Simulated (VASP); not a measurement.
LiPd: single point with r2SCAN

LiPd:

```
CELL_PARAMETERS angstrom
2.76700 0.00000 0.00000
-1.38350 2.39629 0.00000
0.00000 0.00000 4.14900
ATOMIC_POSITIONS crystal
Li 0.66667 0.33333 0.00000
Pd 0.00000 0.00000 0.50000
```

```
Program             : VASP 6.6.1
Task                : single point
Functional          : r2SCAN
Potentials or basis : VASP PAW PBE potentials, release 64 (Li_sv, Pd)
Cutoff              : 520 eV
k mesh              : 9 × 9 × 4
Occupations         : gaussian, width 0.1 eV
Spin                : no spin polarisation
```

| Property | Result |
| --- | --- |
| Band gap on the k mesh | none (metal or under the smearing width) |

Levels at points of the mesh, in eV from the Fermi level:
```tsv
k point	band 3	band 4	band 5	band 6	band 7	band 8	band 9	band 10
(0.00, 0.00, 0.00)	-4.09	-2.65	-2.65	-1.17	-1.17	1.22	8.18	17.81
(0.00, 0.00, 0.50)	-2.83	-2.64	-2.64	-2.17	-1.22	-1.22	13.89	16.32
```

It took 25 s on 1 thread of Intel(R) Xeon(R) 6975P-C (Granite Rapids) (shared host), peak memory 0.16 GiB.

Caveat: the k mesh is coarse (spacing up to 0.38 Å⁻¹), so the values aren't converged.
